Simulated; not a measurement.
Runs of the program on I. The structure is orthorhombic, space group Cmce (No. 64). The conventional cell has a = 7.270 Å, b = 4.790 Å, c = 9.793 Å, α = 90.00°, β = 90.00°, γ = 90.00°. I (site symmetry m) has 1 I at 2.68 Å as nearest neighbours.

| task | level | k mesh | atoms under strain | gap on the mesh (eV) |
| --- | --- | --- | --- | --- |
| elastic constants | LDA | 5 × 5 × 3 | relaxed | (a) |
| phonons | PBE | 5 × 5 × 3 | - | 1.34 |
| phonons | LDA | 5 × 5 × 3 | - | 1.24 |
| Born charges and dielectric tensor | LDA | 7 × 7 × 3 | - | 1.23 |

Alike in all rows: potentials or basis built-in PAW; no spin polarisation; cell as given; cutoff (eV) 420; smearing fixed.

Task: Estimate the missing entries.

Result: (a) 0.98.

Caveats: odd divisions of the mesh miss points on the zone boundary, where band edges often lie, so the gap on the mesh can be too wide; spin-orbit coupling is left out, which moves the levels of the heavy elements; some modes are imaginary (some runs).

A k mesh can miss the band edges, and the runs leave out spin-orbit coupling on I.

Time and hardware: 4 timed runs behind this took 64 s to 1.7 min of wall time each, on 2 threads of AMD EPYC 9R45 (Zen 5). Of these: LDA elastic-constant run (4 atoms), 64 s; LDA phonon run, 97 s; PBE phonon run, 1.7 min. This isn't a like-for-like benchmark. The hosts were shared, and the program was a development build.
